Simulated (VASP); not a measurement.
**TiAu under changes of volume**

One of the cells (16.646 Å³/atom); the others are scaled copies at fixed shape and fractional positions:

```
Au Ti
1.0
     3.21694    0.00000    0.00000
     0.00000    3.21694    0.00000
     0.00000    0.00000    3.21694
Au Ti
1 1
Cartesian
  0.0000 0.0000 0.0000
  1.6085 1.6085 1.6085
```

Measurements of this composition are mostly on another form, of space group No. 51.

- Program: VASP 6.6.1
- Functional: PBEsol
- Potentials or basis: VASP PAW PBE potentials, release 64 (Au, Ti_sv)
- Cutoff: 520 eV
- k mesh: 8 × 8 × 8
- Occupations: fermi-dirac, width 0.05 eV
- Spin: no spin polarisation

```csv
volume (Å³/atom),energy over the lowest point (meV/atom),pressure (GPa)
15.980,13.76,7.0
16.313,3.18,3.3
16.646,0.00,-0.1
16.979,?,?
17.311,12.66,-5.8
```

Task: What does the run at 16.979 Å³/atom give?

Result: Energy over the lowest point 3.40 meV/atom; pressure -3.1 GPa.

Worked out: A Birch-Murnaghan fit of order 2 (a polynomial in V^(-2/3)) to the other rows has its minimum at 16.64 Å³/atom with B0 = V·E''(V) = 159 GPa. It gives 3.35 meV/atom at 16.979 Å³/atom, against the run's 3.40, and -dE/dV = -3.1 GPa, against -3.1.

Energies are extrapolated to zero smearing.

Caveats: the PAW data sets were made with another functional, which shifts forces and pressure a little.

Cost: 5 timed runs behind this (PBEsol equation of state; inputs of 2 atoms) needed 21 to 25 s of wall time each (median 23 s), on one MPI rank of Intel Xeon Platinum 8259CL (Skylake/Cascade Lake). Launch command: `mpirun -np 1 vasp_std > vasp.out`. The hosts were shared with other jobs.
